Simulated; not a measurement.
# Ag$_{2}$F: levels along high-symmetry lines

```
CELL_PARAMETERS angstrom
2.97735 0.00000 0.00000
-1.48868 2.57846 0.00000
0.00000 0.00000 5.68800
ATOMIC_POSITIONS crystal
Ag 0.66667 0.33333 0.30490
Ag 0.33333 0.66667 0.69510
F 0.00000 0.00000 0.00000
```

Atom numbers follow the list: Ag1, Ag2, F3.

The geometry is COD entry 1509798, unchecked; take it as a test cell.

Theory: DFT, PBE, all-electron LAPW, scalar-relativistic.

Settings: a Γ-centred 12×12×6 k mesh, Fermi–Dirac smearing of 0.03 eV, basis error target 0.5 meV/atom, no spin polarisation.

Points in fractions of the reciprocal vectors of this cell: Γ (0, 0, 0), M (0.5, 0, 0), K (0.333, 0.333, 0), A (0, 0, 0.5), L (0.5, 0, 0.5), H (0.333, 0.333, 0.5). The path joins them by straight lines in the order Γ–M–K–Γ–A–L–H–A–L; legs that retrace an earlier one aren't tabulated. Energies are in eV from the Fermi level.

(1) Metal or insulator at this level of theory?

(2) Tabulate bands 29 to 35, counted from the lowest band of the run, along the path.

Answers

(1) No gap opens: metallic or semimetallic.

(2) 
| k (1/Å) | point | band 29 | band 30 | band 31 | band 32 | band 33 | band 34 | band 35 |
| --- | --- | --- | --- | --- | --- | --- | --- | --- |
| 0.00 | Γ | -3.65 | -3.23 | -3.23 | -2.02 | -2.02 | 3.47 | 3.63 |
| 0.17 |  | -3.57 | -3.15 | -3.14 | -2.18 | -2.04 | 3.48 | 3.92 |
| 0.35 |  | -3.53 | -3.01 | -2.87 | -2.47 | -2.07 | 3.51 | 4.67 |
| 0.52 |  | -3.43 | -2.91 | -2.87 | -2.25 | -2.13 | 3.62 | 5.71 |
| 0.70 |  | -3.03 | -2.84 | -2.75 | -2.20 | -1.68 | 3.87 | 6.85 |
| 0.87 |  | -2.79 | -2.65 | -2.39 | -2.28 | -0.80 | 4.28 | 6.70 |
| 1.04 |  | -2.66 | -2.55 | -2.35 | -2.06 | 0.47 | 4.02 | 5.85 |
| 1.22 | M | -2.61 | -2.50 | -2.40 | -1.96 | 1.58 | 2.88 | 6.56 |
| 1.32 |  | -2.66 | -2.44 | -2.36 | -1.95 | 1.67 | 2.92 | 6.59 |
| 1.42 |  | -2.68 | -2.36 | -2.27 | -1.92 | 1.95 | 3.03 | 6.69 |
| 1.52 |  | -2.75 | -2.29 | -2.21 | -1.84 | 2.37 | 3.22 | 6.86 |
| 1.62 |  | -2.86 | -2.26 | -2.21 | -1.72 | 2.89 | 3.47 | 7.08 |
| 1.72 |  | -2.97 | -2.25 | -2.23 | -1.62 | 3.49 | 3.79 | 7.15 |
| 1.82 |  | -3.06 | -2.26 | -2.25 | -1.55 | 4.12 | 4.17 | 5.94 |
| 1.92 | K | -3.09 | -2.26 | -2.26 | -1.53 | 4.61 | 4.61 | 4.95 |
| 2.12 |  | -3.08 | -2.27 | -2.18 | -1.62 | 2.50 | 5.59 | 6.30 |
| 2.32 |  | -3.14 | -2.27 | -2.12 | -1.85 | 0.52 | 5.11 | 7.39 |
| 2.52 |  | -3.25 | -2.41 | -2.24 | -2.08 | -1.08 | 4.23 | 7.65 |
| 2.73 |  | -3.35 | -2.78 | -2.55 | -2.13 | -2.10 | 3.74 | 6.25 |
| 2.93 |  | -3.40 | -2.89 | -2.88 | -2.51 | -2.09 | 3.54 | 4.97 |
| 3.13 |  | -3.54 | -3.13 | -3.11 | -2.22 | -2.04 | 3.48 | 4.01 |
| 3.33 | Γ | -3.65 | -3.23 | -3.23 | -2.02 | -2.02 | 3.47 | 3.63 |
| 3.41 |  | -3.62 | -3.22 | -3.22 | -2.04 | -2.04 | 2.83 | 4.30 |
| 3.49 |  | -3.55 | -3.21 | -3.21 | -2.09 | -2.09 | 2.16 | 5.07 |
| 3.57 |  | -3.44 | -3.18 | -3.18 | -2.17 | -2.17 | 1.53 | 5.84 |
| 3.64 |  | -3.35 | -3.12 | -3.12 | -2.27 | -2.27 | 0.98 | 6.61 |
| 3.72 |  | -3.29 | -3.01 | -3.01 | -2.40 | -2.40 | 0.53 | 7.34 |
| 3.80 |  | -3.27 | -2.87 | -2.87 | -2.53 | -2.53 | 0.22 | 7.94 |
| 3.88 | A | -3.26 | -2.77 | -2.77 | -2.64 | -2.64 | 0.11 | 8.21 |
| 4.06 |  | -3.24 | -2.99 | -2.95 | -2.47 | -2.25 | 0.35 | 8.29 |
| 4.23 |  | -3.26 | -3.20 | -3.15 | -2.27 | -1.69 | 0.92 | 8.52 |
| 4.40 |  | -3.29 | -3.23 | -3.06 | -2.10 | -1.13 | 1.63 | 8.91 |
| 4.58 |  | -3.13 | -2.94 | -2.89 | -1.97 | -0.56 | 2.41 | 9.02 |
| 4.75 |  | -2.85 | -2.69 | -2.52 | -1.87 | 0.14 | 3.22 | 7.00 |
| 4.93 |  | -2.62 | -2.54 | -2.14 | -1.81 | 1.11 | 3.62 | 5.61 |
| 5.10 | L | -2.53 | -2.49 | -2.00 | -1.79 | 2.18 | 2.76 | 5.81 |
| 5.20 |  | -2.53 | -2.50 | -2.00 | -1.83 | 2.25 | 2.82 | 5.86 |
| 5.30 |  | -2.54 | -2.53 | -2.03 | -1.97 | 2.43 | 2.98 | 6.02 |
| 5.40 |  | -2.59 | -2.53 | -2.15 | -2.07 | 2.69 | 3.25 | 6.30 |
| 5.50 |  | -2.63 | -2.53 | -2.36 | -2.12 | 3.02 | 3.59 | 6.68 |
| 5.60 |  | -2.66 | -2.56 | -2.54 | -2.18 | 3.38 | 3.97 | 7.13 |
| 5.70 |  | -2.73 | -2.67 | -2.57 | -2.22 | 3.79 | 4.32 | 6.16 |
| 5.80 | H | -2.79 | -2.63 | -2.63 | -2.23 | 4.25 | 4.25 | 5.69 |
| 6.00 |  | -2.82 | -2.72 | -2.43 | -2.20 | 2.65 | 5.24 | 6.49 |
| 6.20 |  | -2.87 | -2.61 | -2.41 | -2.23 | 1.10 | 4.38 | 7.28 |
| 6.41 |  | -2.85 | -2.70 | -2.52 | -2.47 | -0.01 | 3.07 | 9.29 |
| 6.61 |  | -3.17 | -2.84 | -2.83 | -2.48 | -0.78 | 2.02 | 9.16 |
| 6.81 |  | -3.37 | -3.12 | -2.83 | -2.47 | -1.46 | 1.13 | 8.63 |
| 7.01 |  | -3.23 | -3.13 | -2.83 | -2.51 | -2.14 | 0.42 | 8.31 |
| 7.21 | A | -3.26 | -2.77 | -2.77 | -2.64 | -2.64 | 0.11 | 8.21 |

Time and hardware: the run behind this (3 atoms in its input) took 1.7 min (wall time) on one thread (processor not recorded). Command: `dft run input.yaml --threads 1 --pin off --max-ram 3072MiB --backend cpu --events-out ev --progress --plain --runs-dir out`. The program was a development build.
